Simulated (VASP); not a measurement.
# LiPd (P-6m2) in VASP: equation of state

Aim: energy against volume of LiPd in PBE, for its equilibrium volume and stiffness.

All numbers are computed with VASP 6.6.1; they aren't measurements. Logs are shortened: lines on timing, memory, paths and dates and some standing lists are left out, and cuts for length are marked.

**1. The crystal as given**

Symmetry: P-6m2, No. 187, hexagonal system. The conventional cell has a = 2.767 Å, b = 2.767 Å, c = 4.131 Å, α = 90.00°, β = 90.00°, γ = 120.00°. Pd (site symmetry -6m2) is surrounded by 6 Li at 2.61 Å and 6 Pd at 2.77 Å. Around Li (site symmetry -6m2) lie 6 Pd at 2.61 Å and 6 Li at 2.77 Å.

**2. Equation of state, PBE, 12.88 Å³/atom (volume scaled by 0.94)**

Input file INCAR:

```
  ALGO = Normal
  EDIFF = 1E-7
  ENCUT = 520
  GGA = PE
  ISIF = 2
  ISMEAR = -1
  LASPH = T
  LCHARG = F
  LREAL = F
  LWAVE = F
  NBANDS = 14
  NELM = 100
  PREC = Accurate
  SIGMA = 0.05
```

Input file KPOINTS:

```
k-points
0
Gamma
  11 11 7
```

Input file POSCAR:

```
LiPd
1.0
    2.7108086386      0.0000000000      0.0000000000
   -1.3554043193      2.3476291459      0.0000000000
    0.0000000000      0.0000000000      4.0462783807
Pd Li
1 1
Direct
    0.3333333333      0.6666666667      0.5000000000
    0.0000000000      0.0000000000      0.0000000000
```

Potentials or basis: VASP PAW PBE potentials, release 64 (Pd, Li_sv).

Run with:

```bash
cat potpaw_PBE.64/Pd/POTCAR potpaw_PBE.64/Li_sv/POTCAR > POTCAR
mpirun -np 1 vasp_std > vasp.out
```

OUTCAR:

```text
EDIFF = 1E-7
   ENCUT = 520
   GGA = PE
   ISIF = 2
   ISMEAR = -1
   LASPH = T
   LREAL = F
   NELM = 100
   PREC = Accurate

 ion  position               nearest neighbor table
   1  0.333  0.667  0.500-   2 2.56   2 2.56   2 2.56   2 2.56   2 2.56   2 2.56
   2  0.000  0.000  0.000-   1 2.56   1 2.56   1 2.56   1 2.56   1 2.56   1 2.56

  LATTYP: Found a hexagonal cell.
 ALAT       =     2.7108086386
 C/A-ratio  =     1.4926462617

  Lattice vectors:

 A1 = (   2.7108086386,   0.0000000000,   0.0000000000)
 A2 = (  -1.3554043193,   2.3476291459,   0.0000000000)
 A3 = (   0.0000000000,   0.0000000000,   4.0462783807)

Analysis of symmetry for initial positions (statically):
=====================================================================
 Subroutine PRICEL returns:
 Original cell was already a primitive cell.

 Routine SETGRP: Setting up the symmetry group for a
 hexagonal supercell.

 Subroutine GETGRP returns: Found 12 space group operations
 (whereof 12 operations were pure point group operations)
 out of a pool of 24 trial point group operations.

The static configuration has the point symmetry D_3h.

Analysis of symmetry for dynamics (positions and initial velocities):
=====================================================================
 Subroutine PRICEL returns:
 Original cell was already a primitive cell.

 Routine SETGRP: Setting up the symmetry group for a
 hexagonal supercell.

 Subroutine GETGRP returns: Found 12 space group operations
 (whereof 12 operations were pure point group operations)
 out of a pool of 24 trial point group operations.

The dynamic configuration has the point symmetry D_3h.

 Subroutine INISYM returns: Found 12 space group operations
 (whereof 12 operations are pure point group operations),
 and found     1 'primitive' translations

----------------------------------------------------------------------------------------

                                     Primitive cell

  volume of cell :      25.7504

  direct lattice vectors                    reciprocal lattice vectors
     2.710808639  0.000000000  0.000000000     0.368893616  0.212980828  0.000000000
    -1.355404319  2.347629146  0.000000000     0.000000000  0.425961657  0.000000000
     0.000000000  0.000000000  4.046278381     0.000000000  0.000000000  0.247140682

  length of vectors
     2.710808639  2.710808639  4.046278381     0.425961657  0.425961657  0.247140682

  position of ions in fractional coordinates (direct lattice)
     0.333333333  0.666666667  0.500000000
     0.000000000  0.000000000  0.000000000

  ion indices of the primitive-cell ions
   primitive index   ion index
                 1           1
                 2           2

----------------------------------------------------------------------------------------

 KPOINTS: k-points

Automatic generation of k-mesh.
 Grid dimensions read from file:
 generate k-points for:   11   11    7

 Generating k-lattice:

  Cartesian coordinates                     Fractional coordinates (reciprocal lattice)
     0.033535783  0.019361893  0.000000000     0.090909091  0.000000000  0.000000000
     0.000000000  0.038723787  0.000000000     0.000000000  0.090909091  0.000000000
     0.000000000  0.000000000  0.035305812     0.000000000  0.000000000  0.142857143

  Length of vectors
     0.038723787  0.038723787  0.035305812

  Shift w.r.t. Gamma in fractional coordinates (k-lattice)
     0.000000000  0.000000000  0.000000000

 Subroutine IBZKPT returns following result:
 ===========================================

 Found     64 irreducible k-points:

 Following reciprocal coordinates:
            Coordinates               Weight
  0.000000  0.000000  0.000000      1.000000
  0.090909  0.000000  0.000000      6.000000
  0.181818  0.000000  0.000000      6.000000
  0.272727  0.000000  0.000000      6.000000
  0.363636  0.000000  0.000000      6.000000
  0.454545  0.000000  0.000000      6.000000
[... 42 lines left out ...]
  0.000000  0.000000  0.428571      2.000000
  0.090909  0.000000  0.428571     12.000000
 [... further k-points ...]
   k-points           NKPTS =     64   k-points in BZ     NKDIM =     64   number of bands    NBANDS=     14
   number of dos      NEDOS =    301   number of ions     NIONS =      2
   total plane-waves  NPLWV =  12000
   dimension x,y,z NGX =    20 NGY =   20 NGZ =   30
   dimension x,y,z NGXF=    40 NGYF=   40 NGZF=   60
   ions per type =               1   1
   NGX,Y,Z   is equivalent  to a cutoff of  12.27, 12.27, 12.33 a.u.
   NGXF,Y,Z  is equivalent  to a cutoff of  24.53, 24.53, 24.65 a.u.
 SYSTEM =  unknown system
   PREC   = accura    normal or accurate (medium, high low for compatibility)
   ISTART =      0    job   : 0-new  1-cont  2-samecut
   ICHARG =      2    charge: 1-file 2-atom 10-const
   ISPIN  =      1    spin polarized calculation?
   LNONCOLLINEAR =      F non collinear calculations
   LSORBIT =      F    spin-orbit coupling
   LASPH  =      T    aspherical Exc in radial PAW
   ENCUT  =  520.0 eV  38.22 Ry    6.18 a.u.   5.04  5.04  7.52*2*pi/ulx,y,z
   NELM   =    100;   NELMIN=  2; NELMDL= -5     # of ELM steps
   EDIFF  = 0.1E-06   stopping-criterion for ELM
   LREAL  =      F    real-space projection
   EDIFFG = 0.1E-05   stopping-criterion for IOM
   NSW    =      0    number of steps for IOM
   IBRION =     -1    ionic relax: 0-MD 1-quasi-New 2-CG
   NFREE  =      0    steps in history (QN), initial steepest desc. (CG)
   ISIF   =      2    stress and relaxation
   ISYM   =      2    0-nonsym 1-usesym 2-fastsym
   POTIM  = 0.5000    time-step for ionic-motion
   TEBEG  =    0.0;   TEEND  =   0.0 temperature during run
   PSTRESS=    0.0 pullay stress
   NELECT =      13.0000    total number of electrons
   NUPDOWN=      -1.0000    fix difference up-down
   EMIN   =  10.00;   EMAX   =-10.00  energy-range for DOS
   EFERMI =   0.00;   METHOD = LEGACY
   ISMEAR =    -1;   SIGMA  =   0.05  broadening in eV -4-tet -1-fermi 0-gaus
   EFERMI_NEDOS =   21; number of points for ismear=-14 and -15
   IALGO  =     38    algorithm
   IMIX   =      4    mixing-type and parameters
     AMIX     =   0.40;   BMIX     =  1.00
     AMIX_MAG =   1.60;   BMIX_MAG =  1.00
  volume/ion in A,a.u.               =      12.88        86.89
  Fermi-wavevector in a.u.,A,eV,Ry     =   1.303551  2.463354 23.119622  1.699244
  Thomas-Fermi vector in A             =   2.434545
   LORBIT       =      0    0 simple, 1 ext, 2 COOP (PROOUT), +10 PAW based schemes
   GGA     = PE    functional components
   LHFCALC =     F    Hartree Fock is set to
   AEXX    =    0.0000 exact exchange contribution
   IVDW    =     0    specifies the selected vdW correction
   LEPSILON=     F    determine dielectric tensor
   LRPA    =     F    only Hartree local field effects (RPA)
 non-spin polarized calculation
  energy-cutoff  :      520.00
  volume of cell :       25.75
 maximum number of plane-waves:       707
   NGX = 11   NGY = 11   NGZ = 15

 number of electron      13.0000000 magnetization

 Free energy of the ion-electron system (eV)
  ---------------------------------------------------
  ext. energy  EPLUGINS =         0.00000000
  ---------------------------------------------------
  free energy    TOTEN  =        -7.94386114 eV

  energy without entropy =       -7.93762581  energy(sigma->0) =       -7.94074347

 E-fermi :   6.8425     XC(G=0): -11.1973

 val. band max:        6.8145872519   @ k =   0.1818   0.1818   0.4286
 cond. band min:       6.8559590691   @ k =   0.1818   0.0000   0.4286
 fundamental gap:      0.0413718172
 Fermi energy:         6.8424823480

 k-point     1 :       0.0000    0.0000    0.0000
  band No.  band energies     occupation
      1     -38.6902      2.00000
      2       0.6987      2.00000
      3       2.7272      2.00000
      4       4.1396      2.00000
      5       4.1396      2.00000
      6       5.7913      2.00000
      7       5.7913      2.00000
      8       8.1242      0.00000
      9      15.0900      0.00000
     10      23.9565      0.00000
     11      23.9565      0.00000
     12      24.5989      0.00000
     13      27.7250      0.00000
     14      27.7250      0.00000

 k-point     2 :       0.0909    0.0000    0.0000
  band No.  band energies     occupation
      1     -38.6863      2.00000
      2       0.9608      2.00000
      3       2.8150      2.00000
      4       4.0154      2.00000
      5       4.3227      2.00000
      6       5.2672      2.00000
      7       5.7472      2.00000
      8       8.8311      0.00000
      9      15.0569      0.00000
     10      22.4657      0.00000
     11      22.9462      0.00000
     12      24.8669      0.00000
     13      27.7520      0.00000
     14      28.7862      0.00000

 k-point     3 :       0.1818    0.0000    0.0000
  band No.  band energies     occupation
      1     -38.6759      2.00000
      2       1.6380      2.00000
      3       3.0256      2.00000
      4       3.8430      2.00000
      5       4.4130      2.00000
      6       4.8400      2.00000
      7       5.6307      2.00000
      8      10.2309      0.00000
      9      14.9120      0.00000
     10      19.8352      0.00000
     11      21.3507      0.00000
     12      25.2715      0.00000
     13      25.9950      0.00000
     14      28.2838      0.00000
[... 596 lines left out ...]
 k-point    39 :       0.0909    0.0909    0.2857
  band No.  band energies     occupation
      1     -38.6783      2.00000
      2       1.7247      2.00000
      3       3.3402      2.00000
      4       3.7947      2.00000
      5       4.5587      2.00000
      6       4.7336      2.00000
      7       5.6010      2.00000
      8       7.7265      0.00000
      9      18.0027      0.00000
     10      21.1542      0.00000
     11      22.0345      0.00000
     12      24.6048      0.00000
     13      26.0604      0.00000
     14      27.7936      0.00000

 k-point    40 :       0.1818    0.0909    0.2857
  band No.  band energies     occupation
      1     -38.6666      2.00000
      2       2.4694      2.00000
      3       3.3443      2.00000
      4       3.6988      2.00000
      5       4.1625      2.00000
      6       5.4050      2.00000
      7       5.5120      2.00000
      8       8.6058      0.00000
      9      17.7395      0.00000
     10      19.1150      0.00000
     11      20.9892      0.00000
     12      23.2977      0.00000
     13      25.6933      0.00000
     14      26.0936      0.00000

 [... further k-points ...]

------------------------ aborting loop because EDIFF is reached ----------------------------------------

  FORCE on cell =-STRESS in cart. coord.  units (eV):
  Direction    XX          YY          ZZ          XY          YZ          ZX
  --------------------------------------------------------------------------------------
  -------------------------------------------------------------------------------------
  Total        1.6723634      1.6723634      1.0985981      0.0000000      0.0000000      0.0000000
  in kB      104.0536058    104.0536058     68.3542186      0.0000000      0.0000000      0.0000000
  external PRESSURE =      92.1538101 kB  Pullay stress =       0.0000000 kB

 VOLUME and BASIS-vectors are now :
 -----------------------------------------------------------------------------
  energy-cutoff  :      520.00
  volume of cell :       25.75
      direct lattice vectors                 reciprocal lattice vectors
     2.710808639  0.000000000  0.000000000     0.368893616  0.212980828  0.000000000
    -1.355404319  2.347629146  0.000000000     0.000000000  0.425961657  0.000000000
     0.000000000  0.000000000  4.046278381     0.000000000  0.000000000  0.247140682

 POSITION                                       TOTAL-FORCE (eV/Angst)
 -----------------------------------------------------------------------------------
     -0.00000      1.56509      2.02314        -0.000000      0.000000      0.000000
      0.00000      0.00000      0.00000         0.000000     -0.000000      0.000000
 -----------------------------------------------------------------------------------
    total drift:                                0.000000     -0.000000     -0.000000

  FREE ENERGIE OF THE ION-ELECTRON SYSTEM (eV)
  ---------------------------------------------------
  free  energy   TOTEN  =        -7.9438611353 eV

  energy  without entropy=       -7.9376258107  energy(sigma->0) =       -7.94074347
```

Wall time 13 s (1 thread of AMD EPYC 9R45 (Zen 5), shared host); peak memory 0.11 GiB.

Results:

```
Free energy            : -7.9439 eV
Band gap on the k mesh : none (metal or under the smearing width)
```

Caveat: the cutoff is under 1.25 times the usual one of these potentials, so pressure, stress and relaxed cells hold a basis-set (Pulay) error.

**3. Equation of state, PBE, 13.15 Å³/atom (volume scaled by 0.96)**

Input file INCAR:

```
SYSTEM = LiPd
ALGO = Normal
EDIFF = 1E-7
ENCUT = 520
GGA = PE
ISIF = 2
ISMEAR = -1
LASPH = .True.
LCHARG = .False.
LREAL = .False.
LWAVE = .False.
NBANDS = 14
NELM = 100
PREC = Accurate
SIGMA = 0.05
```

Input file KPOINTS:

```
k-points
0
Gamma
  11 11 7
  0 0 0
```

Input file POSCAR:

```
LiPd
1.0
    2.7298994693      0.0000000000      0.0000000000
   -1.3649497347      2.3641622902      0.0000000000
    0.0000000000      0.0000000000      4.0747742377
Pd Li
1 1
Direct
    0.3333333333      0.6666666667      0.5000000000
    0.0000000000      0.0000000000      0.0000000000
```

Potentials or basis: VASP PAW PBE potentials, release 64 (Pd, Li_sv).

Run with:

```bash
cat potpaw_PBE.64/Pd/POTCAR potpaw_PBE.64/Li_sv/POTCAR > POTCAR
mpirun -np 1 vasp_std > vasp.out
```

Run time: 13 s. Hardware: 1 thread of AMD EPYC 9R45 (Zen 5), shared host; peak memory 0.11 GiB.

Results (log left out):

```yaml
Free_energy: -7.9715 eV
Band_gap_on_the_k_mesh: none (metal or under the smearing width)
```

Caveat: the cutoff is under 1.25 times the usual one of these potentials, so pressure, stress and relaxed cells hold a basis-set (Pulay) error.

(Part 1 of 2 ends here.)
